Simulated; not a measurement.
# CsPH2O4: reading a single point

```
CELL_PARAMETERS angstrom
7.97452 0.00000 0.00000
0.00000 6.43343 0.00000
-1.49792 0.00000 4.68513
ATOMIC_POSITIONS crystal
O 0.32220 0.75000 0.84470
O 0.67780 0.25000 0.15530
H 0.34800 0.75000 0.19500
H 0.65200 0.25000 0.80500
P 0.23700 0.75000 0.52930
P 0.76300 0.25000 0.47070
O 0.38980 0.75000 0.38740
O 0.61020 0.25000 0.61260
H 0.00000 0.50000 0.50000
H 0.00000 0.00000 0.50000
O 0.12660 0.55400 0.41780
O 0.87340 0.05400 0.58220
O 0.87340 0.44600 0.58220
O 0.12660 0.94600 0.41780
Cs 0.26569 0.25000 0.03540
Cs 0.73431 0.75000 0.96460
```

The numbers come from plane-wave PAW DFT: PBE, no spin polarisation, 420 eV, 4×4×6 Γ-centred k points, fermi-dirac occupations (width 0.1 eV). Nothing was relaxed.

(1) Metal or insulator? Give the gap.

(2) Which element gives electrons and which takes them?

(3) What is the character of the valence top and the conduction bottom?

(4) What does the stress say?

Origin: a database entry at a rescaled volume. Caveats: forces this large suggest misplaced atoms in the database entry; atoms or cell far from equilibrium.

## Answers

(1) The gap is 5.20 eV, indirect (the least direct gap found is 5.30 eV). A semilocal functional usually gives too small a gap.

(2) Bader charges in e: Cs +0.91, P +3.78, H +0.64, O -1.54 to -1.45. In the mean P gives up most and O takes most.

(3) Within 0.7 eV of the edges, the states project mainly on O p (98 %) below the gap and on Cs s (66 %) and O s (19 %) above it.

(4) The pressure is 4.8 GPa (compression positive), so with the atoms held at these fractions the cell would first expand; the forces are large, so a full relaxation may end otherwise. The principal stresses 0.4, 2.9, 11.0 GPa differ, so its shape would change too.

Timing: the run behind this (16 atoms in its input) needed 3.1 min of wall time on one thread (processor not recorded). The program was a development build.
